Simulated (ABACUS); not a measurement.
# SnS (Fm-3m) in ABACUS: equation of state

How stiff is SnS in PBE, and what volume does it want? The cell is scaled to several volumes.

Everything below comes from runs of ABACUS 3.10.1. Logs are shortened: lines on timing, memory, paths and dates and some standing lists are left out, and cuts for length are marked.

**1. Starting point**

The structure is cubic, space group Fm-3m (No. 225). The conventional cell has a = 5.800 Å, b = 5.800 Å, c = 5.800 Å, α = 90.00°, β = 90.00°, γ = 90.00°. Sn (site symmetry m-3m) is surrounded by 6 S at 2.90 Å. Around S (site symmetry m-3m) lie 6 Sn at 2.90 Å.

Measurements of this composition are mostly on another form, of space group No. 62.

**2. Equation of state, PBE, 22.93 Å³/atom (volume scaled by 0.94)**

The input, INPUT:

```
INPUT_PARAMETERS
suffix              SnS
calculation         scf
basis_type          pw
pseudo_dir          ./
symmetry            1
dft_functional      pbe
ecutwfc             73
pseudo_rcut         10
nspin               1
nbands              14
ks_solver           dav
smearing_method     fd
smearing_sigma      0.00367493
scf_thr             1e-08
scf_nmax            100
mixing_type         broyden
mixing_beta         0.7
cal_force           1
cal_stress          1
kpar                4
```

The input, STRU:

```
ATOMIC_SPECIES
Sn 118.7100 Sn.upf
S 32.0600 S.upf

LATTICE_CONSTANT
1.8897261246

LATTICE_VECTORS
0.0000000000 2.8407997153 2.8407997153
2.8407997153 0.0000000000 2.8407997153
2.8407997153 2.8407997153 0.0000000000

ATOMIC_POSITIONS
Direct

Sn
0.0
1
0.5000000000 0.5000000000 0.5000000000 1 1 1

S
0.0
1
0.0000000000 0.0000000000 0.0000000000 1 1 1
```

The input, KPT:

```
K_POINTS
0
Gamma
8 8 8 0 0 0
```

Potentials or basis: PseudoDojo NC SR 0.4.1 PBE standard, plane waves.

Run with:

```
$ OMP_NUM_THREADS=1 mpirun -np 4 abacus > log
```

running log:

```text
ABACUS v3.10.1

               Atomic-orbital Based Ab-initio Computation at UStc

 ------------------------------------------------------------------------------------

 READING GENERAL INFORMATION
                           global_out_dir = OUT.SnS/
                           global_in_card = INPUT
                               pseudo_dir = ./
                              orbital_dir =
                                    DSIZE = 4
                                    GSIZE = 1

 READING UNITCELL INFORMATION
                                    ntype = 2
                  lattice constant (Bohr) = 1.88973
              lattice constant (Angstrom) = 1

 READING ATOM TYPE 1
                               atom label = Sn
                      L=0, number of zeta = 1
                      L=1, number of zeta = 1
                      L=2, number of zeta = 1
             number of atom for this type = 1

 READING ATOM TYPE 2
                               atom label = S
                      L=0, number of zeta = 1
                      L=1, number of zeta = 1
                      L=2, number of zeta = 1
             number of atom for this type = 1

                        TOTAL ATOM NUMBER = 2
DIRECT COORDINATES
    atom                   x                   y                   z     mag                  vx                  vy                  vz
taud_Sn1            0.5000000000        0.5000000000        0.5000000000  0.0000        0.0000000000        0.0000000000        0.0000000000
taud_S1            0.0000000000        0.0000000000        0.0000000000  0.0000        0.0000000000        0.0000000000        0.0000000000

                          Volume (Bohr^3) = 309.42
                             Volume (A^3) = 45.8513

 Lattice vectors: (Cartesian coordinate: in unit of a_0)
                   +0             +2.8408             +2.8408
              +2.8408                  +0             +2.8408
              +2.8408             +2.8408                  +0
 Reciprocal vectors: (Cartesian coordinate: in unit of 2 pi/a_0)
            -0.176007           +0.176007           +0.176007
            +0.176007           -0.176007           +0.176007
            +0.176007           +0.176007           -0.176007
 The esolver type has been set to : ksdft_pw

                PAO radial cut off (Bohr) = 10

 Read in pseudopotential file is Sn.upf
                     pseudopotential type = NC
          exchange-correlation functional = PBE
                 nonlocal core correction = 1
                        valence electrons = 14
                                     lmax = 2
                           number of zeta = 3
                     number of projectors = 6
                           L of projector = 0
                           L of projector = 0
[... 197 lines left out ...]

 number of pseudo atomic orbitals for S is 2
WARNING: norm of atomic wavefunction # 2 of atomic type S is 0.999996, renormalized

 -------------------------------------------
 SELF-CONSISTENT
 -------------------------------------------
                                 init_chg = atomic

 PW ALGORITHM --------------- ION=   1  ELEC=   1--------------------------------
 Notice: Threshold on eigenvalues was too large.
 hsover_error=0.2 > DRHO=0.0776335
 Origin diag ethr = 0.01
 New diag ethr = 0.000388167

 Density error is 0.0765957107478
                          Error Threshold = 0.00038816726638
----------------------------------------------------------
     Energy           Rydberg                 eV
----------------------------------------------------------
 E_KohnSham     -179.7202609298      -2445.2195946918
 E_Harris       -180.2922523878      -2453.0019377285
 E_Fermi        0.7240168324         9.8507543687
----------------------------------------------------------
[... 63 lines left out ...]
 Density error is 9.96879073361e-09
                          Error Threshold = 1.98587852963e-10
----------------------------------------------------------
     Energy           Rydberg                 eV
----------------------------------------------------------
 E_KohnSham     -179.7446244799      -2445.5510777966
 E_KS(sigma->0) -179.7446232276      -2445.5510607586
 E_Harris       -179.7443337751      -2445.5471225554
 E_band         -5.9927471375        -81.5355077431
 E_one_elec     -51.5832462864       -701.8260708329
 E_Hartree      38.4250533620        522.7996716774
 E_xc           -50.4644388152       -686.6039142590
 E_Ewald        -116.1219902357      -1579.9207303062
 E_entropy(-TS) -0.0000025045        -0.0000340759
 E_descf        0.0000000000         0.0000000000
 E_exx          0.0000000000         0.0000000000
 E_Fermi        0.7372070221         10.0302161067
----------------------------------------------------------

 charge density convergence is achieved
 final etot is -2445.5510778 eV
 EFERMI = 10.030216107 eV

 STATE ENERGY(eV) AND OCCUPATIONS    NSPIN == 1
 1/8 kpoint (Cartesian) = 0.0000 0.0000 0.0000 (3287 pws)
       1       -11.9034     0.00390625
       2       -11.9034     0.00390625
       3       -11.9034     0.00390625
       4       -11.8941     0.00390625
       5       -11.8941     0.00390625
       6       -4.74976     0.00390625
       7        5.15506     0.00390625
       8        6.94623     0.00390625
       9        6.94623     0.00390625
      10        6.94623     0.00390625
      11        14.8617    4.22732e-45
      12        14.8617    4.22732e-45
      13        14.8617    4.22732e-45
      14        15.5772    2.57942e-51
[... 66 lines left out ...]
       1       -11.9053      0.0234375
       2       -11.8994      0.0234375
       3       -11.8986      0.0234375
       4       -11.8986      0.0234375
       5       -11.8920      0.0234375
       6       -4.56348      0.0234375
       7        4.18303      0.0234375
       8        6.69210      0.0234375
       9        6.69210      0.0234375
      10        8.23851      0.0234375
      11        12.4743    1.38299e-23
      12        14.4188    1.78153e-40
      13        14.4188    1.78153e-40
      14        14.6850    8.69488e-43

[... levels at 2 further k points ...]

------------------------------------------------------------------------------------------
 TOTAL-FORCE (eV/Angstrom)
------------------------------------------------------------------------------------------
                       Sn1         0.0000000000         0.0000000000         0.0000000000
                        S1         0.0000000000         0.0000000000         0.0000000000
------------------------------------------------------------------------------------------

----------------------------------------------------------------
 TOTAL-STRESS (KBAR)
----------------------------------------------------------------
        55.2739234539         0.0000000000        -0.0000000000
        -0.0000000000        55.2739234539         0.0000000000
        -0.0000000000         0.0000000000        55.2739234539
----------------------------------------------------------------
 TOTAL-PRESSURE: 55.273923 KBAR

 --------------------------------------------
 !FINAL_ETOT_IS -2445.5510777965914713 eV
 --------------------------------------------
```

stdout:

```text
ABACUS v3.10.1

               Atomic-orbital Based Ab-initio Computation at UStc

%%%%%%%%%%%%%%%%%%%%%%%%%%%%%%%%%%%%%%%%%%%%%%%%%%%%%%%%%%%%%%%%%%%%%%%%%%%%%%%%%%%%%%%%%%%%%%%%%%%%%%%%%
 Warning: the number of valence electrons in pseudopotential > 4 for Sn: [Kr] 4d10 5s2 5p2
[... 33 lines left out ...]
 TOTAL-STRESS (KBAR)
----------------------------------------------------------------
        55.2739234539         0.0000000000        -0.0000000000
        -0.0000000000        55.2739234539         0.0000000000
        -0.0000000000         0.0000000000        55.2739234539
----------------------------------------------------------------
 TOTAL-PRESSURE: 55.273923 KBAR
```

Wall time 6.1 s (4 MPI ranks of Intel Xeon 6975P-C (Granite Rapids), shared host); peak memory 0.32 GiB.

What came out:

- Free energy: -2445.5511 eV
- Pressure: 5.5 GPa
- Band gap on the k mesh: 0.70 eV, indirect (least direct gap 0.86 eV)

Caveat: spin-orbit coupling is left out, which moves the levels of the heavy elements.

**3. Equation of state, PBE, 23.41 Å³/atom (volume scaled by 0.96)**

INPUT is that of step 2.

STRU: that of step 2 with these lines changed.

```diff
@@ -8,5 +8,5 @@
 LATTICE_VECTORS
-0.0000000000 2.8407997153 2.8407997153
-2.8407997153 0.0000000000 2.8407997153
-2.8407997153 2.8407997153 0.0000000000
+0.0000000000 2.8608060062 2.8608060062
+2.8608060062 0.0000000000 2.8608060062
+2.8608060062 2.8608060062 0.0000000000
```

KPT is that of step 2.

Potentials or basis: PseudoDojo NC SR 0.4.1 PBE standard, plane waves.

Run with:

```
$ OMP_NUM_THREADS=1 mpirun -np 4 abacus > log
```

It took 7.7 s on 4 MPI ranks of Intel Xeon 6975P-C (Granite Rapids), shared host; peak memory 0.32 GiB.

Results (log left out):

```
Free energy            : -2445.5799 eV
Pressure               : 4.0 GPa
Band gap on the k mesh : 0.68 eV, indirect (least direct gap 0.83 eV)
```

Caveat: spin-orbit coupling is left out, which moves the levels of the heavy elements.

**4. Equation of state, PBE, 23.90 Å³/atom (volume scaled by 0.98)**

INPUT is that of step 3.

STRU: that of step 3 with these lines changed.

```diff
@@ -8,5 +8,5 @@
 LATTICE_VECTORS
-0.0000000000 2.8608060062 2.8608060062
-2.8608060062 0.0000000000 2.8608060062
-2.8608060062 2.8608060062 0.0000000000
+0.0000000000 2.8805363263 2.8805363263
+2.8805363263 0.0000000000 2.8805363263
+2.8805363263 2.8805363263 0.0000000000
```

KPT is that of step 3.

Run with:

```
$ OMP_NUM_THREADS=1 mpirun -np 4 abacus > log
```

Run time: 7.4 s. Hardware: 4 MPI ranks of Intel Xeon 6975P-C (Granite Rapids), shared host; peak memory 0.36 GiB.

It converged, with:

* Free energy: -2445.5999 eV
* Pressure: 2.6 GPa
* Band gap on the k mesh: 0.66 eV, indirect (least direct gap 0.73 eV)

Caveat: spin-orbit coupling is left out, which moves the levels of the heavy elements.

**5. Equation of state, PBE, 24.39 Å³/atom**

INPUT is that of step 4.

STRU: that of step 4 with these lines changed.

```diff
@@ -8,5 +8,5 @@
 LATTICE_VECTORS
-0.0000000000 2.8805363263 2.8805363263
-2.8805363263 0.0000000000 2.8805363263
-2.8805363263 2.8805363263 0.0000000000
+0.0000000000 2.9000000000 2.9000000000
+2.9000000000 0.0000000000 2.9000000000
+2.9000000000 2.9000000000 0.0000000000
```

KPT is that of step 4.

Run with:

```
$ OMP_NUM_THREADS=1 mpirun -np 4 abacus > log
```

Wall time 7.2 s (4 MPI ranks of Intel Xeon 6975P-C (Granite Rapids), shared host); peak memory 0.36 GiB.

The run converged. Its results:

| Property | Result |
| --- | --- |
| Free energy | -2445.6118 eV |
| Pressure | 1.3 GPa |
| Band gap on the k mesh | 0.62 eV, direct |

Caveat: spin-orbit coupling is left out, which moves the levels of the heavy elements.

**6. Equation of state, PBE, 24.88 Å³/atom (volume scaled by 1.02)**

INPUT is that of step 5.

STRU: that of step 5 with these lines changed.

```diff
@@ -8,5 +8,5 @@
 LATTICE_VECTORS
-0.0000000000 2.9000000000 2.9000000000
-2.9000000000 0.0000000000 2.9000000000
-2.9000000000 2.9000000000 0.0000000000
+0.0000000000 2.9192058577 2.9192058577
+2.9192058577 0.0000000000 2.9192058577
+2.9192058577 2.9192058577 0.0000000000
```

KPT is that of step 5.

Potentials or basis: PseudoDojo NC SR 0.4.1 PBE standard, plane waves.

Run with:

```
$ OMP_NUM_THREADS=1 mpirun -np 4 abacus > log
```

Wall time 6.9 s (4 MPI ranks of Intel Xeon 6975P-C (Granite Rapids), shared host); peak memory 0.36 GiB.

Results (log left out):

```
Free energy            : -2445.6165 eV
Pressure               : 0.2 GPa
Band gap on the k mesh : 0.53 eV, direct
```

Caveat: spin-orbit coupling is left out, which moves the levels of the heavy elements.

**7. Equation of state, PBE, 25.36 Å³/atom (volume scaled by 1.04)**

INPUT is that of step 6.

STRU: that of step 6 with these lines changed.

```diff
@@ -8,5 +8,5 @@
 LATTICE_VECTORS
-0.0000000000 2.9192058577 2.9192058577
-2.9192058577 0.0000000000 2.9192058577
-2.9192058577 2.9192058577 0.0000000000
+0.0000000000 2.9381622711 2.9381622711
+2.9381622711 0.0000000000 2.9381622711
+2.9381622711 2.9381622711 0.0000000000
```

KPT is that of step 6.

Run with:

```
$ OMP_NUM_THREADS=1 mpirun -np 4 abacus > log
```

Run time: 6.7 s. Hardware: 4 MPI ranks of Intel Xeon 6975P-C (Granite Rapids), shared host; peak memory 0.36 GiB.

Results (log left out):

| Property | Result |
| --- | --- |
| Free energy | -2445.6146 eV |
| Pressure | -0.8 GPa |
| Band gap on the k mesh | 0.44 eV, direct |

Caveat: spin-orbit coupling is left out, which moves the levels of the heavy elements.

**8. Equation of state, PBE, 25.85 Å³/atom (volume scaled by 1.06)**

INPUT is that of step 7.

STRU: that of step 7 with these lines changed.

```diff
@@ -8,5 +8,5 @@
 LATTICE_VECTORS
-0.0000000000 2.9381622711 2.9381622711
-2.9381622711 0.0000000000 2.9381622711
-2.9381622711 2.9381622711 0.0000000000
+0.0000000000 2.9568771850 2.9568771850
+2.9568771850 0.0000000000 2.9568771850
+2.9568771850 2.9568771850 0.0000000000
```

KPT is that of step 7.

Run with:

```
$ OMP_NUM_THREADS=1 mpirun -np 4 abacus > log
```

Wall time 6.4 s (4 MPI ranks of Intel Xeon 6975P-C (Granite Rapids), shared host); peak memory 0.36 GiB.

It converged, with:

```yaml
Free_energy: -2445.6068 eV
Pressure: -1.8 GPa
Band_gap_on_the_k_mesh: 0.35 eV, direct
```

Caveat: spin-orbit coupling is left out, which moves the levels of the heavy elements.

**9. Equation of state, PBE**

Potentials or basis: PseudoDojo NC SR 0.4.1 PBE standard, plane waves.

This step only gathers the single runs of the series.

What came out:

* Equilibrium volume: 24.97 Å³/atom
* Bulk modulus: 54 GPa
* Pressure derivative of the bulk modulus: 4.1

Energy against volume, from the lowest point:
```tsv
volume (Å³/atom)	energy (meV/atom)
22.926	32.71
23.413	18.30
23.901	8.31
24.389	2.34
24.877	0.00
25.365	0.94
25.852	4.86
```
